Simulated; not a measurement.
Structures of FeS: which is lowest?

Plane-wave DFT with scalar-relativistic PAW potentials, cutoff 420 eV, Γ-centred meshes chosen by cell and gap, Gaussian smearing with energies taken to zero width. Every cell was relaxed (cell and atoms) in a run of its own, within the symmetry of its start. Functional: PBE+D3(BJ).

Relaxed structures (starts from databases or built by putting these elements on another compound's sites):
A. P6_3/mmc, 4 atoms in the computed cell, a = 3.295 Å, c = 5.042 Å; sites (symmetry × multiplicity) Fe -3m. × 2, S -6m2 × 2; start: database
B. P4/nmm, 4 atoms in the computed cell, a = 3.566 Å, c = 4.865 Å; sites (symmetry × multiplicity) Fe -4m2 × 2, S 4mm × 2; start: database

Question: Rank them by energy. Could pressure change the order?

Answer:
| structure | group | E − E(lowest) (meV/atom) | V (Å³/atom) | gap on mesh (eV) |
| --- | --- | --- | --- | --- |
| B | P4/nmm | 0.0 | 15.47 | 0.00 |
| A | P6_3/mmc | 148 | 11.85 | 0.00 |

B is lowest, 148 meV/atom under A. A is denser by 3.62 Å³/atom, so pressure favours it: ΔE/ΔV, with ΔE in eV and 1 eV/Å³ = 160.2 GPa, gives about 7 GPa for equal enthalpy if both cells were rigid, a rough figure since the two compress differently. Other structures may lie lower than all of these, and vibrations aren't counted.

Spin polarisation was left out, and a magnetic state may lie lower.

Timing: two timed runs behind this (PBE+D3(BJ) cell relaxation; inputs of 4 atoms) needed 36 s of wall time each, on one thread of Arm Neoverse V2 or Intel Xeon Platinum 8559C (Emerald Rapids). Launch command: `dft run input.yaml --threads 1 --pin off --max-ram 2560MiB --backend cpu --events-out ev --progress --plain --runs-dir out`. The hosts were shared, so the times are rough. The program was a development build.
